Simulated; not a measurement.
# TiRh under changes of volume

One of the cells (14.955 Å³/atom); the others are scaled copies at fixed shape and fractional positions:

```
CELL_PARAMETERS angstrom
2.98800 0.00000 0.00000
0.00000 2.98800 0.00000
0.00000 0.00000 3.35000
ATOMIC_POSITIONS crystal
Rh 0.00000 0.00000 0.00000
Ti 0.50000 0.50000 0.50000
```

- Program: an electronic-structure code
- Functional: r2SCAN
- Potentials or basis: built-in PAW
- Cutoff: 500 eV (not typed: the program's choice for these potentials)
- k mesh: 9 × 9 × 8
- Occupations: fermi-dirac, width 0.05 eV
- Spin: no spin polarisation

| volume (Å³/atom) | energy over the lowest point (meV/atom) | pressure (GPa) |
| --- | --- | --- |
| 14.057 | 20.91 | 10.6 |
| 14.356 | 6.00 | 5.5 |
| 14.656 | 0.00 | 1.0 |
| 14.955 | 2.00 | -3.0 |
| 15.254 | ? | ? |
| 15.553 | 26.79 | -9.9 |
| 15.852 | 48.18 | -12.8 |

**Question.** What does the run at 15.254 Å³/atom give?

**Answer.** Energy over the lowest point 11.17 meV/atom; pressure -6.7 GPa.

Worked out: A Birch-Murnaghan fit of order 3 (a polynomial in V^(-2/3)) to the other rows has its minimum at 14.73 Å³/atom with B0 = V·E''(V) = 205 GPa and B' = 4.3 at fixed shape and positions, which overstates the stiffness. It gives 11.18 meV/atom at 15.254 Å³/atom, against the run's 11.17, and -dE/dV = -6.7 GPa, against -6.7.

Energies are extrapolated to zero smearing.

Caveats: the PAW data sets come from PBE, with cores solved anew for the run's functional, which leaves a small shift of forces and pressure.

Time and hardware: 7 timed runs behind this (r2SCAN single point; inputs of 2 atoms) took 8.8 to 13 s of wall time each (median 10 s), on 2 threads of Intel Xeon at 2.5 GHz (Skylake/Cascade Lake). Launch command: `dft run input.yaml --threads 2 --pin off --max-ram 5632MiB --backend cpu --events-out ev --progress --plain --runs-dir out`. The hosts were shared, and the program was a development build.
